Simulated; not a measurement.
How YTe stores the work of compression

Method: DFT PBE, scalar-relativistic, plane waves, PAW. (420 eV cutoff, 12×12×12 k-mesh, Gaussian smearing of 0.10 eV, no spin polarisation)

Starting point, cell and atoms relaxed:

```
Y Te
1.0
     0.00000    3.08400    3.08400
     3.08400    0.00000    3.08400
     3.08400    3.08400    0.00000
Y Te
1 1
Direct
  0.00000 0.00000 0.00000
  0.50000 0.50000 0.50000
```

Cell and atoms were relaxed at each target pressure within the start's symmetry (Fm-3m), at zero temperature; other phases can be more stable under pressure. H = E + PV with P the target; E is the free energy at the smearing used, whose derivative the pressure is, per atom and counted from zero pressure. The mesh named is that at zero pressure; some other pressures ran on another.

A cell with an odd number of electrons and no spin polarisation is a metal by construction and may be lower with spin.

| P (GPa) | V (Å³/atom) | E − E0 (meV) | H − H0 (meV) |
| --- | --- | --- | --- |
| 0 | 29.332 | 0.0 | 0.0 |
| 3 | 28.085 | 11.1 | 537.0 |
| 8 | 26.462 | 65.4 | 1386.7 |
| 15 | 24.797 | 182.9 | 2504.5 |
| 30 | 22.379 | 513.6 | 4704.1 |
| 60 | 19.522 | 1294.3 | 8605.1 |

Task: Thermodynamics gives dH/dP = V along a relaxed path. Integrate V over P by the trapezoid rule and compare with the computed enthalpies.

Result: With 1 eV/Å³ = 160.22 GPa, each step adds the mean volume times ΔP / 160.22:
```tsv
P (GPa)	∫V dP (meV)	H − H0 (meV)	difference (meV)
3	537.6	537.0	0.5
8	1388.7	1386.7	2.0
15	2508.5	2504.5	3.9
30	4716.9	4704.1	12.8
60	8639.8	8605.1	34.7
```

V(P) curves upward, so the trapezoid rule runs high; integrating a smooth curve through the same points puts that excess at about 37.9 meV at 60 GPa, against the 34.7 meV found. What is left comes from the shape of V(P) between points this far apart, and from the mesh, the smearing and the stress tolerance.

Task: At 60 GPa, how much of the enthalpy change is stored energy and how much is the PV term?

Result: E rises by 1294 meV/atom and PV is 60 × 19.522 / 160.22 = 7311 meV/atom, so PV makes 85 % of ΔH. So between rival structures at high pressure a small difference in volume can outweigh the difference in energy: 1 % of this volume is worth 73.1 meV/atom at this pressure.

Task: What bulk modulus do the lowest pressures give?

Result: From the pressures that the runs reached, -3.03 GPa (30.997 Å³) and 2.97 GPa (28.085 Å³), B = −ΔP/Δln V = 6.00 / 0.0986 = 61 GPa, a mean over that range.

Run times: 7 of the runs behind this (inputs of 2 atoms) took 9.7 to 28 s of wall time each (median 18 s), on 1 to 2 threads of Arm Neoverse V2 (where recorded). Of these: PBE cell relaxation, 9.7 s on 2 threads. Some hosts were shared, so the times are rough. The program was a development build.
